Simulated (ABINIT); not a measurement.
Runs of ABINIT 10.8.3 (patched build) on BaO2. It takes space group I4/mmm (No. 139, tetragonal). Conventional cell: a = 3.802 Å, b = 3.802 Å, c = 6.779 Å, α = 90.00°, β = 90.00°, γ = 90.00°. Ba (site symmetry 4/mmm) is surrounded by 10 O at 2.65 to 2.79 Å. Around O (site symmetry 4mm) lie 1 O at 1.48 Å. 

| task | level | potentials or basis | k mesh | cutoff (eV) | fine-grid cutoff | gap on the mesh (eV) | pressure (GPa) | largest force (eV/Å) |
| --- | --- | --- | --- | --- | --- | --- | --- | --- |
| band structure | PBEsol | JTH PAW PBE v2.0 | 10 × 10 × 10 | 626 | 1224.51 eV | 2.01 | -0.3 | 0.25 |
| single point | PBE | JTH PAW PBE v2.0 | 10 × 10 × 10 | 626 | 1224.51 eV | 2.17 | 4.3 | (a) |
| band structure | LDA | JTH PAW LDA v2.0 | 10 × 10 × 10 | 626 | 1224.51 eV | 1.96 | -3.7 | 0.55 |
| band structure | r2SCAN | JTH PAW PBE v2.0 | 10 × 10 × 10 | 762 | 1360.57 eV | 2.60 | 2.2 | (b) |
| band structure | TB-mBJ | JTH PAW LDA v2.0 | 7 × 7 × 7 | 762 | 1360.57 eV | 4.03 | - | - |

Alike in all rows: no spin polarisation; cell as given; smearing fermi-dirac 0.05 eV.

Q: Estimate the missing entries.

A: (a) 0.07; (b) 0.14.

Caveats: this set's barium file shifts pressures by 1.5 GPa and gaps by 0.1 eV against other sets; spin-orbit coupling is left out, which moves the levels of the heavy elements; the atomic spheres overlap; the PAW data sets were made with another functional, which shifts forces and pressure a little (some runs); the constant c of TB-mBJ comes from the pseudo density here, which moves gaps by up to 0.3 eV between sets of potentials (some runs).

A k mesh can miss the band edges, and the runs leave out spin-orbit coupling on Ba.

Wall times with 3 atoms in the input: PBE single point, 91 s; LDA band structure, 2.5 min; PBEsol band structure, 2.7 min; r2SCAN band structure, 8.1 min; TB-mBJ band structure, 14 min. They ran on one thread of various Arm Neoverse and Intel Xeon processors. Launch command: `abinit run.abi > log 2>&1`. The times give a sense of scale, and aren't a controlled comparison. The hosts were shared, so the times are rough.
